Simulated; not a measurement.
Bulk crystal (TaAl$_{3}$) after relaxation:

```
CELL_PARAMETERS angstrom
-1.92959 1.92959 4.28247
1.92959 -1.92959 4.28247
1.92959 1.92959 -4.28247
ATOMIC_POSITIONS crystal
Ta 0.50000 0.50000 0.00000
Al 0.00000 0.00000 0.00000
Al 0.75000 0.25000 0.50000
Al 0.25000 0.75000 0.50000
```

Miller indices refer to the conventional cell of I4/mmm (No. 139), a = 3.859 Å, b = 3.859 Å, c = 8.565 Å, α = 90.00°, β = 90.00°, γ = 90.00°.

Consider the (101) slab of 12 planes, 9.7 Å thick with 15 Å of vacuum as cut; outer planes Al (top) and Ta (bottom), all atoms relaxed.

Theory: DFT PBE, scalar-relativistic, plane waves, PAW. Plane waves to 420 eV, a k mesh through Γ of 10×8×1 on the computed 12-atom cell and Gaussian smearing (0.10 eV); no spin polarisation. The cell repeats along c with a dipole correction in the vacuum.

Read from the bulk's Fermi level, the relaxed top face's work function is 4.31 eV: the slab is thin for this quantity. The slab's inner planes relax by over 3 % too, so it holds no bulk-like region.

Problem. Give the surface energy (mean of both faces).

Solution. 2.52 J/m².

Problem. Estimate the work function.

Solution. 4.61 eV (top), 3.35 eV (bottom).

Problem. Give the dipole of the slab along +c, per cell.

Solution. -0.13 e·Å.

Problem. The top two planes lie 0.880 Å apart in the bulk. How does relaxation change this?

Solution. The spacing becomes 0.599 Å (-31.9 %).

Spin-orbit coupling is left out, which matters for the bands of heavy elements.

γ = (E_slab − N·E_bulk)/2A = 5.710 eV / (2 × 18.13 Å²) = 157.5 meV/Å² = 2.52 J/m², with N = 12 atoms. The top two spacings change in opposite senses (-31.9 and +26.1 %). The faces differ by 1.26 eV because the slab carries a dipole: a dipole layer of p per area A shifts the vacuum level by e·p/(ε0·A) = 180.95 V·Å × 0.1261 e·Å / 18.13 Å² = 1.26 eV.

The Al-terminated face holds its electrons more tightly than the Ta-terminated one, with work functions of 4.61 and 3.35 eV. Because both faces share one Fermi level, this contrast reflects different surface dipoles rather than a polarised metallic interior. The likely origin is the exposed Ta: it gives up charge to the Al beneath it and protrudes from an open surface, where electrons smooth out sideways, and both effects leave positive charge outermost and lower the barrier.

The 31.9 % contraction at the top is large as a percentage partly because the planes are so closely spaced in the bulk. The outer Al atoms have lost neighbours and sink towards the remaining electron density, strengthening their back-bonds, while the expansion of the next spacing is the alternating response common on open metal surfaces.

The surface energy of 2.52 J/m² probably reflects the cost of cutting Ta–Al bonds with Ta d character, but as a mean over two unlike terminations it does not show which face is the more stable.

Wall-clock times, where recorded: PBE single point (2 runs, 4 to 12 atoms), 7.5 to 67 s each; PBE cell relaxation (4 atoms), 42 s; PBE relaxation (12 atoms), 5.2 min. They ran on 2 threads of Arm Neoverse V1. Launch command: `dft run input.yaml --threads 2 --pin off --max-ram 5632MiB --backend cpu --events-out ev --progress --plain --runs-dir out`. The times give a sense of scale, and aren't a controlled comparison. The hosts were shared, and the program was a development build.
